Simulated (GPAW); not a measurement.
# CaF3 (I4/mmm) in GPAW: further runs

The runs below take CaF3 through band structure, equation of state, with PBEsol, LDA.

Program: GPAW 26.7.0. These are calculated values, not measurements. Logs are shortened: lines on timing, memory, paths and dates and some standing lists are left out, and cuts for length are marked. The log counts tension as positive stress, the text compression.

### 1 The structure

The structure is tetragonal, space group I4/mmm (No. 139). The conventional cell has a = 3.799 Å, b = 3.799 Å, c = 6.445 Å, α = 90.00°, β = 90.00°, γ = 90.00°. Around Ca (site symmetry 4/mmm) lie 12 F at 2.49 to 2.69 Å. F (site symmetry 4/mmm) has 8 F at 2.49 Å and 4 Ca at 2.69 Å as nearest neighbours. F (site symmetry -4m2) has 4 Ca at 2.49 Å and 8 F at 2.49 to 2.69 Å as nearest neighbours.

The cell comes from a database or a generator and needn't be the stable form of this composition.

### 2 Band structure, PBEsol

Contents of run.py:

```python
from ase import Atoms
from ase.dft.bandgap import bandgap
from ase.io import write
from ase.units import GPa
from gpaw import GPAW, PW, setup_paths

setup_paths.insert(0, '.')

atoms = Atoms(['Ca', 'F', 'F', 'F'],
              cell=[[-1.899407, 1.899407, 3.222683],
                    [1.899407, -1.899407, 3.222683],
                    [1.899407, 1.899407, -3.222683]],
              scaled_positions=[[0.0, 0.0, 0.0],
                                [0.5, 0.5, 0.0],
                                [0.25, 0.75, 0.5],
                                [0.75, 0.25, 0.5]],
              pbc=True)

calc = GPAW(mode=PW(800),
            xc='PBEsol',
            kpts={'size': (7, 7, 7), 'gamma': True},
            occupations={'name': 'fermi-dirac', 'width': 0.05},
            nbands=28,
            convergence={'density': 1e-05, 'energy': 1e-05},
            maxiter=150,
            txt='gpaw.txt')
atoms.calc = calc
energy = atoms.get_potential_energy()
forces = atoms.get_forces()
stress = atoms.get_stress()
calc.write('gs.gpw')
write('result.traj', atoms)
print(f'Energy: {energy:.6f} eV')
print('Forces (eV/A):')
print(forces.round(4))
print('Stress (GPa):', (stress / GPa).round(3))
print('Fermi level:', round(calc.get_fermi_level(), 4), 'eV')
print(f'Gap: {bandgap(calc)[0]:.4f} eV, direct: {bandgap(calc, direct=True)[0]:.4f} eV')

path = atoms.cell.bandpath('GXYSGZS1NPY1Z,XP', npoints=60, eps=1e-4)
bs_calc = calc.fixed_density(kpts=path, symmetry='off', nbands=41,
                             convergence={'bands': 'CBM+6.0', 'eigenstates': 1e-6}, txt='bands.txt')
bs = bs_calc.band_structure()
bs.write('bs.json')
print(f'Gap on the path: {bandgap(bs_calc)[0]:.4f} eV')
```

Potentials or basis: PAW data sets generated in the run's folder for this functional, pw.

Launch:

```
gpaw-setup -f PBEsol Ca F
OMP_NUM_THREADS=1 python run.py
```

gpaw.txt:

```text
__  _  _
 | _ |_)|_||  |
 |__||  | ||/\| - 26.7.0

Input parameters:
  mode=PW(ecut=800.0),
  convergence={'density': 1e-05, 'energy': 1e-05},
  kpts=MonkhorstPack(size=(7, 7, 7), gamma=True),
  maxiter=150,
  nbands=28,
  occupations=Occupations(name='fermi-dirac', width=0.05),
  xc=XC(name='PBEsol')

Diagonalizing LCAO Hamiltonian
Converting LCAO to pw mode

       F
        F
            F

       Ca

Atoms  # Å, Bohr magnetons
|   | symbol |        x |        y |        z |    initial magnetic moments |
|---|--------|----------|----------|----------|-----------------------------|
| 0 |     Ca | 0.000000 | 0.000000 | 0.000000 | ( 0.0000,  0.0000,  0.0000) |
| 1 |      F | 0.000000 | 0.000000 | 3.222683 | ( 0.0000,  0.0000,  0.0000) |
| 2 |      F | 1.899407 | 0.000000 | 1.611341 | ( 0.0000,  0.0000,  0.0000) |
| 3 |      F | 0.000000 | 1.899407 | 1.611341 | ( 0.0000,  0.0000,  0.0000) |

Unit cell  # Å
| periodic |         x |         y |         z |  lengths |     angles |
|----------|-----------|-----------|-----------|----------|------------|
|      yes | -1.899407 |  1.899407 |  3.222683 | 4.195376 | 126.160999 |
|      yes |  1.899407 | -1.899407 |  3.222683 | 4.195376 | 126.160999 |
|      yes |  1.899407 |  1.899407 | -3.222683 | 4.195376 |  79.623689 |

Number of symmetries: 16
Symmetry operations  # r_c * U_cc + t_c -> r_c
|    | kind |            matrix            |
|----|------|------------------------------|
|  0 |  σ   |  1, 1, 1,  0, 0,-1,  0,-1, 0 |
|  1 |  C4  |  1, 1, 1,  0, 0,-1, -1, 0, 0 |
|  2 |  E   |  1, 0, 0,  0, 1, 0,  0, 0, 1 |
|  3 |  σ   |  1, 0, 0,  0, 1, 0, -1,-1,-1 |
|  4 |  σ   |  0, 1, 0,  1, 0, 0,  0, 0, 1 |
|  5 |  C2  |  0, 1, 0,  1, 0, 0, -1,-1,-1 |
|  6 |  C2  |  0, 0, 1, -1,-1,-1,  1, 0, 0 |
|  7 |  S4  |  0, 0, 1, -1,-1,-1,  0, 1, 0 |
|  8 |  C4  |  0, 0,-1,  1, 1, 1,  0,-1, 0 |
|  9 |  σ   |  0, 0,-1,  1, 1, 1, -1, 0, 0 |
| 10 |  σ   |  0,-1, 0, -1, 0, 0,  1, 1, 1 |
| 11 |  C2  |  0,-1, 0, -1, 0, 0,  0, 0,-1 |
| 12 |  C2  | -1, 0, 0,  0,-1, 0,  1, 1, 1 |
| 13 |  i   | -1, 0, 0,  0,-1, 0,  0, 0,-1 |
| 14 |  S4  | -1,-1,-1,  0, 0, 1,  1, 0, 0 |
| 15 |  C2  | -1,-1,-1,  0, 0, 1,  0, 1, 0 |

BZ-sampling:
  Number of BZ points: 343
  Number of IBZ points: 40

  Monkhorst-Pack size: [7, 7, 7]
  Monkhorst-Pack shift: [0, 0, 0]

K-points  # in reciprocal-cell coordinates
|     |                                coordinates |     weight |
|-----|--------------------------------------------|------------|
|   0 | (  0.00000000,   0.00000000,   0.00000000) | 0.00291545 |
|   1 | (  0.14285714,  -0.14285714,   0.00000000) | 0.01166181 |
|   2 | (  0.14285714,  -0.14285714,   0.14285714) | 0.01166181 |
|   3 | (  0.14285714,   0.00000000,   0.00000000) | 0.02332362 |
|   4 | (  0.14285714,   0.14285714,  -0.14285714) | 0.00583090 |
|   5 | (  0.28571429,  -0.28571429,   0.00000000) | 0.01166181 |
|   6 | (  0.28571429,  -0.28571429,   0.14285714) | 0.02332362 |
|   7 | (  0.28571429,  -0.28571429,   0.28571429) | 0.01166181 |
|   8 | (  0.28571429,  -0.14285714,   0.00000000) | 0.04664723 |
|   9 | (  0.28571429,  -0.14285714,   0.14285714) | 0.02332362 |
| ... |                                            |            |
|  39 | (  0.42857143,   0.42857143,   0.42857143) | 0.02332362 |

Plane wave coefficients: 2415
Cutoff: 800.0 eV

Spin-components: 1 (collinear spins)
Bands:           28
Projectors:      20
Spin-degeneracy: 2
Datatype:        complex128

Parallelization:
  kpt:    1
  domain: 1
  band:   1

Density:
  Valence electrons: 31.0
  Components: 1
  Grid points: [28 28 28]
  Charge: 0.0  # |e|

Potential:
  Grid points: [28 28 28]

species:
  Ca:
    name:    Calcium
    Z:       20.0
    valence: 10
    core:    10
    charge:  0.0  # [|e|]
    compensation charges:
      type: gauss
      rc: 0.37  # [Å]
      lmax: 2
    cutoffs:
      filter: 2.10  # [Å]
      core: 1.17  # [Å]
    projectors
    | kind |    occ | energy [eV] | rcut [Å] |
    |------|--------|-------------|----------|
    |   3s |  2.000 |     -46.952 |    1.175 |
    |   4s |  2.000 |      -3.764 |    1.175 |
    |   3p |  6.000 |     -27.950 |    1.154 |
    |    p |        |      -0.738 |    1.154 |
    |    d |        |       0.000 |    0.937 |

    Using partial waves for Ca as LCAO basis

  F:
    name:    Fluorine
    Z:       9.0
    valence: 7
    core:    2
    charge:  0.0  # [|e|]
    compensation charges:
      type: gauss
      rc: 0.20  # [Å]
      lmax: 2
    cutoffs:
      filter: 1.14  # [Å]
      core: 0.74  # [Å]
    projectors
    | kind |    occ | energy [eV] | rcut [Å] |
    |------|--------|-------------|----------|
    |   2s |  2.000 |     -29.719 |    0.635 |
    |   2p |  5.000 |     -11.050 |    0.635 |
    |    s |        |      -2.507 |    0.635 |
    |    p |        |      16.162 |    0.635 |
    |    d |        |       0.000 |    0.635 |

    Using partial waves for F as LCAO basis

Reference energy: -26605.592014  # eV

eigensolver:
  PPCG
  Converge bands: occupied
  niter=2

density mixing:
  MSR1-Mixer
  Pratt-step length: 0.05
  Maximum mixing coefficient: 0.75
  Old densities: 10
  SVD Regularization: 0.005
  Good broyden scale: 1.0
  Trust region scale: 1.0
  Backstep threshold: 4.0
  History deletion threshold: 6.0
  Fourier metric: weight=20.0, sigma=0.015

occupation numbers:
  Fermi-Dirac:
    width: 0.0500  # eV

poisson solver:
  ecut: 6400.0  # eV

xc functional:
  name: PBEsol with 2 nearest neighbor stencil

convergence criteria:
[... 6 lines left out ...]
|iter     | |      energy | eigst |  dens |
|---------|-|-------------|-------|-------|
|iter:   1| |  -19.046288 | -0.11 |       |
|iter:   2| |  -18.881198 | -1.95 | -1.23 |
|iter:   3| |  -18.605350 | -1.50 | -1.30 |
|iter:   4| |  -18.630049 | -2.41 | -1.69 |
|iter:   5| |  -18.615198 | -2.85 | -1.75 |
|iter:   6| |  -18.622146 | -3.71 | -2.00 |
|iter:   7| |  -18.621724 | -4.51 | -2.82 |
|iter:   8| |  -18.621759 | -6.29 | -3.35 |
|iter:   9| |  -18.621759c| -6.78 | -3.80 |
|iter:  10| |  -18.621760c| -8.24c| -4.45 |
|iter:  11| |  -18.621760c| -9.02c| -5.36c|

Converged in 11 steps
Energy contributions relative to reference atoms: (reference = -26605.592014)

Energy contributions:
  Kinetic:          17.848944
  Coulomb:         -16.980471
  Zero:             -0.302051
  External:          0.000000
  Xc:              -19.145445
  Entropy:          -0.085475
  Spinorbit:         0.000000
  ----------------------------
  Free energy:     -18.664497
  Extrapolated:    -18.621760

dipole moment: (-11.985545, -11.985545, -1.025964)  # |e|*Ang

Fermi level: 1.247
Eigenvalues  # (at kpt = [0.000, 0.000, 0.000])
| band index |      eig [eV] | occ [0-2] |
|------------|---------------|-----------|
|          0 |       -35.252 |     2.000 |
|        ... |               |           |
|          6 |       -16.292 |     2.000 |
|          7 |        -1.073 |     2.000 |
|          8 |        -1.003 |     2.000 |
|          9 |        -1.003 |     2.000 |
|         10 |        -0.657 |     2.000 |
|         11 |        -0.360 |     2.000 |
[... 8 lines left out ...]
|         20 |        11.353 |     0.000 |
|         21 |        11.353 |     0.000 |
|        ... |               |           |
|         27 |        24.235 |     0.000 |

No gap
No difference between direct/indirect transitions

Forces  # eV/Ang
|        x |        y |        z |
|----------|----------|----------|
| -0.00000 |  0.00000 | -0.00000 |  # Ca   0
| -0.00000 | -0.00000 |  0.00000 |  # F    1
|  0.00000 | -0.00000 |  0.00000 |  # F    2
| -0.00000 |  0.00000 | -0.00000 |  # F    3

Stress tensor  # eV/Ang^3
|        x |        y |        z |
|----------|----------|----------|
| 0.030303 | 0.000000 | 0.000000 |
| 0.000000 | 0.030303 | 0.000000 |
| 0.000000 | 0.000000 | 0.037551 |

# Writing to gs.gpw (mode='')
```

Run time: 2.1 min. Hardware: 1 thread of Arm Neoverse V1, shared host; peak memory 0.38 GiB.

Results:

| Property | Result |
| --- | --- |
| Free energy | -18.6645 eV |
| Pressure | -5.2 GPa |
| Band gap along the path | none (metal or under the smearing width) |

Levels at the corners of the path, in eV from the Fermi level:
```csv
point,band 13,band 14,band 15,band 16
Γ,-1.61,-0.05,0.01,0.01
X,-0.27,-0.16,-0.06,0.13
Y,-0.35,-0.24,-0.13,-0.08
S,-0.93,-0.32,-0.31,0.02
Γ,-1.61,-0.05,0.01,0.01
Z,-0.46,-0.46,-0.28,-0.28
S1,-0.93,-0.32,-0.31,0.02
N,-1.15,-0.42,-0.30,-0.02
P,-0.32,-0.25,-0.18,-0.15
Y1,-0.35,-0.24,-0.13,-0.08
Z,-0.46,-0.46,-0.28,-0.28
X,-0.27,-0.16,-0.06,0.13
P,-0.32,-0.25,-0.18,-0.15
```

Caveat: an odd number of electrons without spin polarisation forces a metal; a magnetic or distorted state may lie lower.

### 3 Band structure, LDA

run.py: that of step 2 with these lines changed.

```diff
@@ -4,5 +4,3 @@
 from ase.units import GPa
-from gpaw import GPAW, PW, setup_paths
-
-setup_paths.insert(0, '.')
+from gpaw import GPAW, PW
 
@@ -19,3 +17,3 @@
 calc = GPAW(mode=PW(800),
-            xc='PBEsol',
+            xc='LDA',
             kpts={'size': (7, 7, 7), 'gamma': True},
```

Potentials or basis: the program's PAW data sets (release 1.2.1) made for this functional, pw.

Launch:

```
OMP_NUM_THREADS=1 python run.py
```

Wall time 2.1 min (1 thread of Arm Neoverse V1, shared host); peak memory 0.38 GiB.

It converged, with:

```yaml
Free_energy: -20.1094 eV
Pressure: -10.7 GPa
Band_gap_along_the_path: none (metal or under the smearing width)
```

Stress tensor (GPa, compression positive):
```
-10.37   0.00   0.00
  0.00 -10.37   0.00
  0.00   0.00 -11.49
```

Levels at the corners of the path, in eV from the Fermi level:
| point | band 13 | band 14 | band 15 | band 16 |
| --- | --- | --- | --- | --- |
| Γ | -1.62 | -0.05 | 0.01 | 0.01 |
| X | -0.28 | -0.16 | -0.06 | 0.13 |
| Y | -0.35 | -0.24 | -0.13 | -0.08 |
| S | -0.94 | -0.32 | -0.31 | 0.02 |
| Γ | -1.62 | -0.05 | 0.01 | 0.01 |
| Z | -0.47 | -0.47 | -0.28 | -0.28 |
| S1 | -0.94 | -0.32 | -0.31 | 0.02 |
| N | -1.16 | -0.42 | -0.30 | -0.02 |
| P | -0.32 | -0.25 | -0.19 | -0.16 |
| Y1 | -0.35 | -0.24 | -0.13 | -0.08 |
| Z | -0.47 | -0.47 | -0.28 | -0.28 |
| X | -0.28 | -0.16 | -0.06 | 0.13 |
| P | -0.32 | -0.25 | -0.19 | -0.16 |

Caveat: an odd number of electrons without spin polarisation forces a metal; a magnetic or distorted state may lie lower.

### 4 Equation of state, LDA

Contents of run.py:

```python
from ase import Atoms
from ase.eos import EquationOfState
from ase.io import Trajectory
from ase.units import GPa
from gpaw import GPAW, PW

atoms = Atoms(['Ca', 'F', 'F', 'F'],
              cell=[[-1.899407, 1.899407, 3.222683],
                    [1.899407, -1.899407, 3.222683],
                    [1.899407, 1.899407, -3.222683]],
              scaled_positions=[[0.0, 0.0, 0.0],
                                [0.5, 0.5, 0.0],
                                [0.25, 0.75, 0.5],
                                [0.75, 0.25, 0.5]],
              pbc=True)

traj = Trajectory('eos.traj', 'w')
volumes, energies = [], []
for x in [0.94, 0.96, 0.98, 1.0, 1.02, 1.04, 1.06]:
    a = atoms.copy()
    a.set_cell(atoms.cell * x**(1 / 3), scale_atoms=True)
    calc = GPAW(mode=PW(800),
                xc='LDA',
                kpts={'size': (7, 7, 7), 'gamma': True},
                occupations={'name': 'fermi-dirac', 'width': 0.05},
                nbands=28,
                convergence={'density': 1e-05, 'energy': 1e-05},
                maxiter=150,
                txt=f'eos-{x:.2f}.txt')
    a.calc = calc
    energies.append(a.get_potential_energy(force_consistent=True))
    volumes.append(a.get_volume())
    p = -a.get_stress()[:3].mean() / GPa
    calc.write(f'eos-{x:.2f}.gpw')
    traj.write(a)
    print(f'{x:.2f} {volumes[-1]:10.4f} A^3 {energies[-1]:14.6f} eV {p:9.3f} GPa', flush=True)

v0, e0, B = EquationOfState(volumes, energies, eos='birchmurnaghan').fit()
print(f'V0 = {v0:.4f} A^3, E0 = {e0:.6f} eV, B0 = {B / GPa:.2f} GPa')
```

Launch:

```
OMP_NUM_THREADS=1 python run.py
```

Run time: 7.8 min. Hardware: 1 thread of Arm Neoverse V1, shared host; peak memory 0.34 GiB.

Results (log left out):

```yaml
Equilibrium_volume: "10.45 Å³/atom (rough: see the caveat)"
Bulk_modulus_at_fixed_shape_and_positions: 104 GPa (rough)
```

Energy against volume, from the lowest point:
```
volume (Å³/atom)  energy (meV/atom)
          10.929               0.00
          11.162               7.26
          11.394              16.84
          11.627              28.42
          11.859              41.76
          12.092              56.61
          12.324              72.89
```

Caveat: the minimum lies near or beyond the end of the volumes run; the cell was scaled at fixed shape and fractional positions, which overstates the stiffness of a crystal with free parameters, most of all of layers and chains.

### 5 For comparison

An earlier run on the cell as given: functional PBEsol; potentials or basis PAW data sets generated in the run's folder for this functional; cutoff 800 eV; basis pw; k mesh 10 × 10 × 10; occupations fermi-dirac, width 0.05 eV; no spin polarisation.

- Pressure: -5.2 GPa
- Band gap on the k mesh: none (metal or under the smearing width)

### 6 Overview

```csv
task,level,potentials or basis,k mesh,band path,band points,pressure (GPa)
band structure,PBEsol,"PAW data sets generated in the run's folder for this functional, pw",7 × 7 × 7,"GXYSGZS1NPY1Z,XP",60,-5.2
band structure,LDA,"the program's PAW data sets (release 1.2.1) made for this functional, pw",7 × 7 × 7,"GXYSGZS1NPY1Z,XP",60,-10.7
equation of state,LDA,"the program's PAW data sets (release 1.2.1) made for this functional, pw",7 × 7 × 7,-,-,-
single point,PBEsol,"PAW data sets generated in the run's folder for this functional, pw",10 × 10 × 10,-,-,-5.2
```

Alike in all rows: no spin polarisation; cell as given; cutoff (eV) 800; smearing fermi-dirac 0.05 eV.

Caveats: an odd number of electrons without spin polarisation forces a metal (some runs); a magnetic or distorted state may lie lower (some runs); the minimum lies near or beyond the end of the volumes run (some runs); the cell was scaled at fixed shape and fractional positions, which overstates the stiffness of a crystal with free parameters, most of all of layers and chains (some runs).

Total energies depend on the potentials used, so only differences within one code and one set of settings carry meaning.
